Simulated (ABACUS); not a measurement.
# Nb (Im-3m) in ABACUS: further runs

Aim: see how the results for Nb move with the level of theory and the settings. Levels: SCAN, MS2, LDA. Tasks: band structure, equation of state.

Program: ABACUS 3.10.1. These are calculated values, not measurements. Logs are shortened: lines on timing, memory, paths and dates and some standing lists are left out, and cuts for length are marked.

## 1. Starting point

The structure is cubic, space group Im-3m (No. 229). The conventional cell has a = 3.328 Å, b = 3.328 Å, c = 3.328 Å, α = 90.00°, β = 90.00°, γ = 90.00°. Nb (site symmetry m-3m) is surrounded by 8 Nb at 2.88 Å.

## 2. Band structure, SCAN

Contents of INPUT:

```
INPUT_PARAMETERS
suffix              Nb
calculation         nscf
basis_type          pw
pseudo_dir          ./
symmetry            -1
dft_functional      scan
ecutwfc             95.0
pseudo_rcut         10
nspin               1
nbands              17
ks_solver           dav
smearing_method     fd
smearing_sigma      0.00367493
scf_thr             1e-08
scf_nmax            100
mixing_type         broyden
mixing_beta         0.7
mixing_tau          1
init_chg            file
pw_diag_thr         1e-07
out_band            1
kpar                4
```

Contents of STRU:

```
ATOMIC_SPECIES
Nb 92.9064 Nb_ONCV_PBE-1.2.upf

LATTICE_CONSTANT
1.8897261246

LATTICE_VECTORS
1.6639500000 1.6639500000 1.6639500000
-1.6639500000 1.6639500000 1.6639500000
-1.6639500000 -1.6639500000 1.6639500000

ATOMIC_POSITIONS
Direct

Nb
0.0
1
0.0000000000 0.0000000000 0.0000000000 1 1 1
```

Contents of KPT:

```
K_POINTS
8
Line
0.00000000 0.00000000 0.00000000 10 // G
-0.50000000 -0.50000000 -0.50000000 10 // H
0.00000000 0.00000000 -0.50000000 10 // N
0.00000000 0.00000000 0.00000000 10 // G
-0.25000000 0.25000000 -0.25000000 10 // P
-0.50000000 -0.50000000 -0.50000000 1 // H
-0.25000000 0.25000000 -0.25000000 10 // P
0.00000000 0.00000000 -0.50000000 1 // N
```

Potentials or basis: SG15 ONCV 1.2 PBE, plane waves.

The run is started by

```bash
OMP_NUM_THREADS=1 mpirun -np 4 abacus > log
```

running log:

```text
ABACUS v3.10.1

               Atomic-orbital Based Ab-initio Computation at UStc

 ------------------------------------------------------------------------------------

 READING GENERAL INFORMATION
                           global_out_dir = OUT.Nb/
                           global_in_card = INPUT
                               pseudo_dir = ./
                              orbital_dir =
                                    DSIZE = 4
                                    GSIZE = 1

 READING UNITCELL INFORMATION
                                    ntype = 1
                  lattice constant (Bohr) = 1.88973
              lattice constant (Angstrom) = 1

 READING ATOM TYPE 1
                               atom label = Nb
                      L=0, number of zeta = 1
                      L=1, number of zeta = 1
                      L=2, number of zeta = 1
             number of atom for this type = 1

                        TOTAL ATOM NUMBER = 1
DIRECT COORDINATES
    atom                   x                   y                   z     mag                  vx                  vy                  vz
taud_Nb1            0.0000000000        0.0000000000        0.0000000000  0.0000        0.0000000000        0.0000000000        0.0000000000

                          Volume (Bohr^3) = 124.359
                             Volume (A^3) = 18.4281

 Lattice vectors: (Cartesian coordinate: in unit of a_0)
             +1.66395            +1.66395            +1.66395
             -1.66395            +1.66395            +1.66395
             -1.66395            -1.66395            +1.66395
 Reciprocal vectors: (Cartesian coordinate: in unit of 2 pi/a_0)
             +0.30049                  -0            +0.30049
             -0.30049            +0.30049                  -0
                   +0            -0.30049            +0.30049
 The esolver type has been set to : ksdft_pw

                PAO radial cut off (Bohr) = 10

 Read in pseudopotential file is Nb_ONCV_PBE-1.2.upf
                     pseudopotential type = NC
          exchange-correlation functional = PBE
                 nonlocal core correction = 0
                        valence electrons = 13
                                     lmax = 2
                           number of zeta = 0
                     number of projectors = 6
                           L of projector = 0
                           L of projector = 0
                           L of projector = 1
                           L of projector = 1
                           L of projector = 2
                           L of projector = 2
 XC functional updated to : scan
          exchange-correlation functional = SCAN
     initial pseudo atomic orbital number = 0

 SETUP THE ELECTRONS NUMBER
            electron number of element Nb = 13
      total electron number of element Nb = 13
            AUTOSET number of electrons:  = 13
                           occupied bands = 7
                                   NBANDS = 17
                                   NLOCAL = 9

%%%%%%%%%%%%%%%%%%%%%%%%%%%%%%%%%%%%%%%%%%%%%%%%%%%%%%%%%%%%%%%%%%%%%%%%%%%%%%%%%%%%%%%%%%%%%%%%%%%%%%%%%%
 Warning: the number of valence electrons in pseudopotential > 5 for Nb: [Kr] 4d4 5s1
 Pseudopotentials with additional electrons can yield (more) accurate outcomes, but may be less efficient.
 If you're confident that your chosen pseudopotential is appropriate, you can safely ignore this warning.
%%%%%%%%%%%%%%%%%%%%%%%%%%%%%%%%%%%%%%%%%%%%%%%%%%%%%%%%%%%%%%%%%%%%%%%%%%%%%%%%%%%%%%%%%%%%%%%%%%%%%%%%%%

 SETUP THE PLANE WAVE BASIS
 energy cutoff for charge/potential (unit:Ry) = 380
            fft grid for charge/potential = [ 36, 36, 36 ]
                        fft grid division = [ 1, 1, 1 ]
        big fft grid for charge/potential = [ 36, 36, 36 ]
                                     nbxx = 46656
                                     nrxx = 46656

 SETUP PLANE WAVES FOR CHARGE/POTENTIAL
                    number of plane waves = 15587
                         number of sticks = 841

 PARALLEL PW FOR CHARGE/POTENTIAL
     PROC   COLUMNS(POT)             PW
        1            841          15587
 --------------- sum -------------------
        1            841          15587
                            number of |g| = 176
                                  max |g| = 34.1312
                                  min |g| = 0

----------- Double Check Mixing Parameters Begin ------------
mixing_type: broyden
mixing_beta: 0.7
mixing_gg0: 1
mixing_gg0_min: 0.1
mixing_ndim: 8
----------- Double Check Mixing Parameters End ------------

 SETUP K-POINTS
                                    nspin = 1
                                   nkstot = 62
K-POINTS DIRECT COORDINATES
 KPOINTS    DIRECT_X    DIRECT_Y    DIRECT_Z  WEIGHT
       1  0.00000000  0.00000000  0.00000000  1.0000
       2 -0.05000000 -0.05000000 -0.05000000  1.0000
       3 -0.10000000 -0.10000000 -0.10000000  1.0000
       4 -0.15000000 -0.15000000 -0.15000000  1.0000
       5 -0.20000000 -0.20000000 -0.20000000  1.0000
       6 -0.25000000 -0.25000000 -0.25000000  1.0000
[... 22 lines left out ...]
      29  0.00000000  0.00000000 -0.10000000  1.0000
      30  0.00000000  0.00000000 -0.05000000  1.0000
[... 32 further k points ...]

           k-point number in this process = 16
       minimum distributed K point number = 15

[... K-POINTS CARTESIAN COORDINATES: 16 rows ...]

[... K-POINTS DIRECT COORDINATES: 16 rows ...]

 SETUP PLANE WAVES FOR WAVE FUNCTIONS
     energy cutoff for wavefunc (unit:Ry) = 95
              fft grid for wave functions = [ 36, 36, 36 ]
                    number of plane waves = 2587
                         number of sticks = 261

 PARALLEL PW FOR WAVE FUNCTIONS
     PROC   COLUMNS(POT)             PW
        1            261           2587
 --------------- sum -------------------
        1            261           2587

 SETUP NONLOCAL PSEUDOPOTENTIALS IN PLANE WAVE BASIS
 Nb non-local projectors:
 projector 1 L=0
 projector 2 L=0
 projector 3 L=1
 projector 4 L=1
 projector 5 L=2
 projector 6 L=2
      TOTAL NUMBER OF NONLOCAL PROJECTORS = 18

 Init Non-Local PseudoPotential table :
 Init Non-Local-Pseudopotential done.

                                     npwx = 1961

 -------------------------------------------
 NONSELF-CONSISTENT
 -------------------------------------------
                                 init_chg = file
 try to read charge from file
 Read in the charge density: OUT.Nb//Nb-CHARGE-DENSITY.restart
 try to read kinetic energy density from file
 Read in the kinetic energy density: OUT.Nb//Nb-TAU-DENSITY.restart

 PW ALGORITHM --------------- ION=   1  ELEC=   1--------------------------------
 k(1/62) Iter steps (avg)=17 threshold=1e-07
 k(2/62) Iter steps (avg)=17 threshold=1e-07
 k(3/62) Iter steps (avg)=14 threshold=1e-07
 k(4/62) Iter steps (avg)=17 threshold=1e-07
 k(5/62) Iter steps (avg)=24 threshold=1e-07
 k(6/62) Iter steps (avg)=20 threshold=1e-07
 k(7/62) Iter steps (avg)=21 threshold=1e-07
 k(8/62) Iter steps (avg)=15 threshold=1e-07
 k(9/62) Iter steps (avg)=17 threshold=1e-07
 k(10/62) Iter steps (avg)=25 threshold=1e-07
 k(11/62) Iter steps (avg)=17 threshold=1e-07
 k(12/62) Iter steps (avg)=31 threshold=1e-07
 k(13/62) Iter steps (avg)=25 threshold=1e-07
 k(14/62) Iter steps (avg)=21 threshold=1e-07
 k(15/62) Iter steps (avg)=17 threshold=1e-07
 k(16/62) Iter steps (avg)=17 threshold=1e-07
[... levels at 16 k points of this process ...]

 Density error is 0.00000000000
                          Error Threshold = 1.00000000000e-07
----------------------------------------------------------
     Energy           Rydberg                 eV
----------------------------------------------------------
 E_KohnSham     -114.2304781944      -1554.1853887087
 E_KS(sigma->0) -114.2297422168      -1554.1753752196
 E_Harris       -114.2304781944      -1554.1853887087
 E_band         -6.2940788362        -85.6353358341
 E_one_elec     -17.8117498772       -242.3412896803
 E_Hartree      15.1398495800        205.9882211503
 E_xc           -13.7596661974       -187.2098628628
 E_Ewald        -97.7974397446       -1330.6024303378
 E_entropy(-TS) -0.0014719552        -0.0200269781
 E_descf        0.0000000000         0.0000000000
 E_exx          0.0000000000         0.0000000000
 E_Fermi        1.3100220130         17.8237638829
----------------------------------------------------------

 charge density convergence is achieved
 final etot is -1554.1853887 eV
 EFERMI = 17.823763883 eV

 STATE ENERGY(eV) AND OCCUPATIONS    NSPIN == 1
 1/16 kpoint (Cartesian) = 0.0000 0.0000 0.0000 (1961 pws)
       1       -39.2025      0.0322581
       2       -13.5464      0.0322581
       3       -13.5464      0.0322581
       4       -13.5464      0.0322581
       5        11.0965      0.0322581
       6        17.8156      0.0174393
[... 9 lines left out ...]
      16        46.2536        0.00000
      17        46.2536        0.00000

 2/16 kpoint (Cartesian) = 0.0000 0.0000 -0.030049 (1941 pws)
       1       -39.1911      0.0322581
       2       -13.5953      0.0322581
       3       -13.5681      0.0322581
       4       -13.5681      0.0322581
       5        11.3071      0.0322581
       6        17.7918      0.0211113
[... 9 lines left out ...]
      16        45.9838        0.00000
      17        45.9838        0.00000

 3/16 kpoint (Cartesian) = 0.0000 0.0000 -0.060098 (1949 pws)
       1       -39.1583      0.0322581
       2       -13.7286      0.0322581
       3       -13.6311      0.0322581
       4       -13.6311      0.0322581
       5        11.9069      0.0322581
       6        17.7567      0.0255725
[... 9 lines left out ...]
      16        45.0065        0.00000
      17        45.0065        0.00000

 4/16 kpoint (Cartesian) = 0.0000 0.0000 -0.090147 (1950 pws)
       1       -39.1084      0.0322581
       2       -13.9119      0.0322581
       3       -13.7303      0.0322581
       4       -13.7303      0.0322581
       5        12.7997      0.0322581
       6        17.7938      0.0208223
[... 9 lines left out ...]
      16        43.3313        0.00000
      17        46.3976        0.00000

 5/16 kpoint (Cartesian) = 0.0000 0.0000 -0.12020 (1950 pws)
       1       -39.0475      0.0322581
       2       -14.1032      0.0322581
       3       -13.8567      0.0322581
       4       -13.8567      0.0322581
       5        13.8176      0.0322581
       6        17.5270      0.0321730
[... 9 lines left out ...]
      16        41.8079        0.00000
      17        47.8014        0.00000

 6/16 kpoint (Cartesian) = 0.0000 0.0000 -0.15024 (1934 pws)
       1       -38.9828      0.0322581
       2       -14.2668      0.0322581
       3       -13.9985      0.0322581
       4       -13.9985      0.0322581
       5        14.6926      0.0322581
       6        16.4405      0.0322581
[... 9 lines left out ...]
      16        42.3166        0.00000
      17        46.1529        0.00000

[... levels at 10 further k points ...]

 --------------------------------------------
 !FINAL_ETOT_IS -1554.185388708719 eV
 --------------------------------------------

 Output bands in file: OUT.Nb/BANDS_1.dat
```

Run time: 12 s. Hardware: 4 MPI ranks of Intel Xeon Platinum 8488C (Sapphire Rapids), shared host; peak memory 0.36 GiB.

Levels at the corners of the path, in eV from the Fermi level:
| point | band 2 | band 3 | band 4 | band 5 | band 6 | band 7 | band 8 | band 9 | band 10 | band 11 |
| --- | --- | --- | --- | --- | --- | --- | --- | --- | --- | --- |
| Γ | -30.84 | -30.84 | -30.84 | -6.19 | 0.53 | 0.53 | 0.53 | 3.64 | 3.64 | 15.04 |
| H | -31.76 | -31.76 | -31.76 | -3.58 | -3.58 | 5.92 | 5.92 | 5.92 | 9.23 | 9.23 |
| N | -32.17 | -31.26 | -30.85 | -3.71 | -1.56 | 2.22 | 3.61 | 4.35 | 6.72 | 12.24 |
| Γ | -30.84 | -30.84 | -30.84 | -6.19 | 0.53 | 0.53 | 0.53 | 3.64 | 3.64 | 15.04 |
| P | -31.51 | -31.51 | -31.51 | -1.06 | -1.06 | -1.06 | 4.49 | 4.49 | 9.64 | 12.36 |
| H | -31.76 | -31.76 | -31.76 | -3.58 | -3.58 | 5.92 | 5.92 | 5.92 | 9.23 | 9.23 |
| P | -31.51 | -31.51 | -31.51 | -1.06 | -1.06 | -1.06 | 4.49 | 4.49 | 9.64 | 12.36 |
| N | -32.17 | -31.26 | -30.85 | -3.71 | -1.56 | 2.22 | 3.61 | 4.35 | 6.72 | 12.24 |

Caveat: the density is read from an earlier self-consistent run, whose mesh may be coarse.

[end of part 1 of 2]
